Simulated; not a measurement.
# ZnIn2S4, one structure, two calculations

Cell: a Materials Project structure (computed, not necessarily an observed phase), taken as it stands.

```cif
data_ZnIn2S4
_symmetry_space_group_name_H-M 'Fd-3m:1'
_symmetry_Int_Tables_number 227
_cell_length_a 10.7523
_cell_length_b 10.7523
_cell_length_c 10.7523
_cell_angle_alpha 90.000
_cell_angle_beta 90.000
_cell_angle_gamma 90.000
loop_
_atom_site_label
_atom_site_type_symbol
_atom_site_symmetry_multiplicity
_atom_site_Wyckoff_symbol
_atom_site_fract_x
_atom_site_fract_y
_atom_site_fract_z
Zn Zn 8 a 0.7500 0.7500 0.2500
In In 16 d 0.1250 0.3750 0.8750
S S 32 e 0.3706 0.3706 0.8706
```

One atom of each set is listed; the run and its k-mesh use a cell of 14 atoms with edges of 7.60, 7.60, 7.60 Å.

First run. All values are calculated (DFT, PBE, plane waves and PAW, scalar-relativistic, 420 eV cutoff, Γ-centred 5×5×5 k-points, Fermi–Dirac smearing 0.02 eV), not measured.

| site | V_zz (10²¹ V/m²) | η |
| --- | --- | --- |
| In | -0.16 | 0.00 |
| S | 4.48 | 0.00 |

Second run. The same atoms and settings, except that the functional is r2SCAN and the cutoff is 500 eV.

Problem. Given the first result, estimate the second.

Solution. 

```csv
site,V_zz,η,change of V_zz
In,-0.009,0.00,+0.15
S,4.13,0.00,-0.35
```

The largest change of V_zz is on S, from 4.48 to 4.13. In per cent, |V_zz| changes by -8 on S (all sites that start above 0.5). Sites without a gradient aren't listed.

For the first run: Without spin–orbit coupling (the program notes it for In) the gradients can shift by some per cent, and by up to a factor of two, as the program warns.
For the second run: Without spin–orbit coupling (the program notes it for In) the gradients can shift by some per cent, and by up to a factor of two, as the program warns.

Cost: of two timed runs behind this (inputs of 14 atoms), the shorter needed 27 s of wall time and the longer 51 s, on one thread of Arm Neoverse V1. Launch command: `dft run input.yaml --threads 1 --pin off --max-ram 2560MiB --backend cpu --events-out ev --progress --plain --runs-dir out`. The hosts were shared with other jobs. The program was a development build.
